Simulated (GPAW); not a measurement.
# AlGaAs2: single point with TB-mBJ

The system is AlGaAs2.

```
As Ga Al
1.0
     2.00566    1.15797    6.54588
    -2.00566    1.15797    6.54588
     0.00000   -2.31594    6.54588
As Ga Al
2 1 1
Direct
  0.37473 0.37473 0.37473
  0.87516 0.87516 0.87516
  0.49987 0.49987 0.49987
  0.00024 0.00024 0.00024
```

The cell comes from a database or a generator and needn't be the stable form of this composition.

| Quantity | Value |
| --- | --- |
| Program | GPAW 26.7.0 |
| Task | single point |
| Functional | TB-mBJ |
| Potentials or basis | GPAW PAW data sets for LDA (gpaw-data 1.2.1) |
| Cutoff | 600 eV |
| Basis | pw |
| k mesh | 6 × 6 × 6 |
| Occupations | fermi-dirac, width 0.05 eV |
| Spin | no spin polarisation |

```json
{"Band gap on the k mesh": "1.83 eV, direct"}
```

Levels at points of the mesh, in eV from the valence-band top:
```csv
k point,band 5,band 6,band 7,band 8,band 9,band 10,band 11,band 12
"(0.00, 0.00, 0.00)",-0.97,-0.03,0.00,0.00,1.83,2.89,4.51,4.51
"(0.50, 0.00, 0.00)",-2.81,-2.64,-1.77,-1.63,2.95,3.10,5.43,5.59
"(0.50, 0.50, 0.00)",-2.27,-2.26,-0.92,-0.92,2.03,2.19,2.85,5.12
"(0.50, 0.50, 0.50)",-0.74,-0.74,-0.36,-0.36,2.43,3.20,5.18,5.18
```

Wall time 3.2 min on 1 thread of Arm Neoverse V1 (shared host), peak memory 0.4 GiB.

Caveat: a model potential gives levels but no total energy. A k mesh can miss the band edges.
